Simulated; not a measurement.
**Sensitivity of the gradients in K2HfF6 to the input**

This input was run with an electronic-structure code:

```yaml
crystal:
  lattice:
    - [3.2616023624, -5.66770559, 0.0]
    - [3.2616023624, 5.66770559, 0.0]
    - [-0.1096500715, 0.0, 6.8301259631]
  atoms:
    - { symbol: K, position: [0.6370301464, 0.3256758994, 0.4984585606] }
    - { symbol: K, position: [0.6743241006, 0.3629698536, 0.0015414394] }
    - { symbol: K, position: [0.3256758994, 0.6370301464, 0.9984585606] }
    - { symbol: K, position: [0.3629698536, 0.6743241006, 0.5015414394] }
    - { symbol: Hf, position: [0.9498037939, 0.0501962061, 0.25] }
    - { symbol: Hf, position: [0.0501962061, 0.9498037939, 0.75] }
    - { symbol: F, position: [0.1313083754, 0.9298693395, 0.4519598951] }
    - { symbol: F, position: [0.0701306605, 0.8686916246, 0.0480401049] }
    - { symbol: F, position: [0.8686916246, 0.0701306605, 0.5480401049] }
    - { symbol: F, position: [0.9298693395, 0.1313083754, 0.9519598951] }
    - { symbol: F, position: [0.0047912905, 0.6102282979, 0.7255817552] }
    - { symbol: F, position: [0.3897717021, 0.9952087095, 0.7744182448] }
    - { symbol: F, position: [0.7185674132, 0.6948432911, 0.2775133488] }
    - { symbol: F, position: [0.3051567089, 0.2814325868, 0.2224866512] }
    - { symbol: F, position: [0.2814325868, 0.3051567089, 0.7224866512] }
    - { symbol: F, position: [0.6948432911, 0.7185674132, 0.7775133488] }
    - { symbol: F, position: [0.6102282979, 0.0047912905, 0.2255817552] }
    - { symbol: F, position: [0.9952087095, 0.3897717021, 0.2744182448] }
kpoints:
  mp_grid: { grid: [4, 4, 3] }
scf:
  occupations: { method: fermi_dirac, width: 0.02 }
hamiltonian:
  xc: pbe
  pseudopotentials: { kind: paw }
output:
  forces: true
  stress: true
  populations: true
  efg:
    quadrupole_moments_barn: { K: 0.0603, Hf: 3.365 }
    contact_densities: true
basis:
  ecutwfc: "500 eV"
```

```sh
dft run input.yaml --threads 4 --pin off --max-ram 8192MiB --backend cpu --events-out ev --progress --plain --runs-dir out
```

It converged. Of its output the block on the nuclei alone is shown, without the SCF iterations, energies, forces and stress (one atom of each set):

```
--- PAW observables at the nuclei: V_zz in 10²¹ V/m², potentials from the cell's mean, atoms counted from 1 ---
  atom   1  K  V_zz =    -1.095152   η = 0.1805   by run symmetry: allowed   C_q = -1.5968 MHz
            electrostatic potential = -2067.364306 V   contact ρ = 34766.549683 e/Å³
  atom   5  Hf V_zz =   +21.913021   η = 0.9579   by run symmetry: allowed   C_q = +1782.9603 MHz
            electrostatic potential = -14170.512839 V   contact ρ = 7528548.954652 e/Å³
  atom   7  F  V_zz =    +5.631423   η = 0.8607   by run symmetry: allowed
            electrostatic potential = -737.773714 V   contact ρ = 3127.103871 e/Å³
  atom  11  F  V_zz =    +5.490677   η = 0.4188   by run symmetry: allowed
            electrostatic potential = -738.764951 V   contact ρ = 3126.987824 e/Å³
  atom  13  F  V_zz =    +4.946472   η = 0.8146   by run symmetry: allowed
            electrostatic potential = -738.673360 V   contact ρ = 3127.107743 e/Å³
```

Question: Can these gradients be trusted, and how do they compare with a run on standard settings?

Answer: They agree with the standard run. Against the standard input the change is `basis.ecutwfc`: not typed → 500 eV. A site carries the number of its first atom; V_zz in 10²¹ V/m².

```csv
site,V_zz standard,η standard,V_zz here,η here
K,-1.10,0.18,-1.10,0.18
Hf,21.9,0.96,21.9,0.96
F7,5.61,0.86,5.63,0.86
F11,5.48,0.42,5.49,0.42
F13,4.93,0.81,4.95,0.81
```

No V_zz moves by more than 0.02.

On the reference run: Without spin–orbit coupling the gradients at and beside Hf can be off by some per cent, at some sites by more.

Cost: of two timed runs behind this (inputs of 18 atoms), the shorter took 48 s of wall time and the longer 67 s, on 4 threads of Intel Xeon at 2.5 GHz (Skylake/Cascade Lake). The hosts were shared with other jobs. The program was a development build.
